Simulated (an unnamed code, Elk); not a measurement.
# Convergence of LaZn

```
CELL_PARAMETERS angstrom
3.75000 0.00000 0.00000
0.00000 3.75000 0.00000
0.00000 0.00000 3.75000
ATOMIC_POSITIONS crystal
La 0.50000 0.50000 0.50000
Zn 0.00000 0.00000 0.00000
```

Atom numbers follow the list: La1, Zn2.

The cell is COD entry 9008827, as deposited and not checked against the literature; nothing was relaxed.

No spin–orbit coupling, which matters for the heavy atoms here.

Sphere radii of the base run: La 2.80, Zn 2.40 bohr.

Level of theory: DFT, PBE, all-electron APW+lo, Dirac cores, scalar-relativistic bands in Elk 11.2.3 with local patches.

Numerical set-up: a Γ-centred 8×8×8 k mesh, Fermi–Dirac smearing of 0.0272 eV, R·Kmax = 8 on the mean sphere radius, lmax = 10, no spin polarisation; local orbitals for empty d or f shells were added to the species files; the unnamed code's LAPW agrees with Elk's plain run of this crystal in finding no gap (where the two part, Elk's levels and gaps are left out). One setting is then changed at a time.

```csv
basis extension,free energy less the base's (meV/atom),La1 1s below the Fermi level (eV),charge in the sphere of La1 (e),loops,basis size at Γ
as above (base),0.0,38713.52,54.600,18,228
nxoapwlo = 1 (LAPW in place of APW),23.2,38713.53,54.601,18,228
linearisation energies follow the Fermi level,-0.1,38713.52,54.600,18,228
```

Wall times with 2 atoms in the input: unnamed code, 27 s, on one thread. Each time covers all that its run computed. The hosts were shared, so the times are rough. The unnamed code was a development build.
